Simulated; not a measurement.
Structure: Al3NO3 (R-3m) from a database of computed structures, at its r2SCAN minimum. Space group R-3m (No. 166), trigonal; a = 5.617 Å, c = 13.953 Å in the conventional setting, 9.08 Å³ an atom. Al is surrounded by 1 N at 1.81 Å and 3 O at 1.84 Å; Al is surrounded by 6 O at 1.92 Å; Al is surrounded by 2 N at 1.90 Å and 4 O at 1.97 Å; N is surrounded by 4 Al at 1.81–1.90 Å; O is surrounded by 4 Al at 1.84–1.97 Å.

```cif
data_structure
_symmetry_space_group_name_H-M 'P 1'
_symmetry_Int_Tables_number 1
_cell_length_a 5.6699
_cell_length_b 5.6699
_cell_length_c 5.6699
_cell_angle_alpha 59.380
_cell_angle_beta 59.380
_cell_angle_gamma 59.380
_cell_volume 127.07
loop_
_atom_site_label
_atom_site_type_symbol
_atom_site_fract_x
_atom_site_fract_y
_atom_site_fract_z
_atom_site_occupancy
Al1 Al 0.86754 0.86754 0.86754 1
Al2 Al 0.13246 0.13246 0.13246 1
Al3 Al 0.50000 0.50000 0.50000 1
Al4 Al 0.50000 0.00000 0.50000 1
Al5 Al 0.50000 0.50000 0.00000 1
Al6 Al 0.00000 0.50000 0.50000 1
N1 N 0.26241 0.26241 0.26241 1
N2 N 0.73759 0.73759 0.73759 1
O1 O 0.25944 0.73322 0.25944 1
O2 O 0.25944 0.25944 0.73322 1
O3 O 0.73322 0.25944 0.25944 1
O4 O 0.74056 0.26678 0.74056 1
O5 O 0.74056 0.74056 0.26678 1
O6 O 0.26678 0.74056 0.74056 1
```

The questions ask for values computed with a PAW code on this geometry. Spin-unpolarised throughout; all numbers are computed.

Given (6×6×6 mesh): With PBE the gap is 4.28 eV and direct, at Γ.

(1) Estimate the gap with r2SCAN on 6×6×6.

(2) How does the gap change from PBE to HSE06 (4×4×4)?

(3) What does PBE0 give for the gap (4×4×4 mesh)?

(4) What are ε∞ and the Born charges with r2SCAN?

(5) Relaxed again with PBEsol, is the cell stable at the zone centre, and where do its optical modes lie?

## Answers

(1) With r2SCAN the gap is 5.00 eV and direct, at Γ. The gap differs by +0.72 eV from PBE's.

(2) The HSE06 gap is direct at Γ: 5.86 eV. The gap differs by +1.58 eV from PBE's.

(3) With PBE0 the gap is 6.60 eV and direct, at Γ. The gap differs by +2.32 eV from PBE's.

(4) The clamped-ion dielectric constant comes out as 3.36 along x and y, 3.42 along z. Born charges, averaged over directions: Al +2.85 to +2.96, N -2.32, O -2.10 e. The program notes that the ground state's band table doesn't vouch for all the bands that the response reads.

(5) The zone-centre optical frequencies run from 224 to 857 cm⁻¹, none imaginary (the rest of the zone wasn't tested). With the long-range field the highest mode reaches 971 cm⁻¹.

The meshes of the hybrids are coarse, so their gaps aren't converged to the digits shown.

Run times: 9 timed runs behind this needed 6.7 to 54 s of wall time each (median 15 s), on one NVIDIA H100 GPU, with 2 threads of AMD EPYC 7R13 (Zen 3). For example: PBE band structure, 6.7 s; r2SCAN single point, 9.4 s; PBEsol relaxation, 13 s; r2SCAN relaxation, 15 s; HSE06 single point, 51 s; PBE0 single point, 54 s. This isn't a like-for-like benchmark. The hosts were shared with other jobs. The program was a development build.
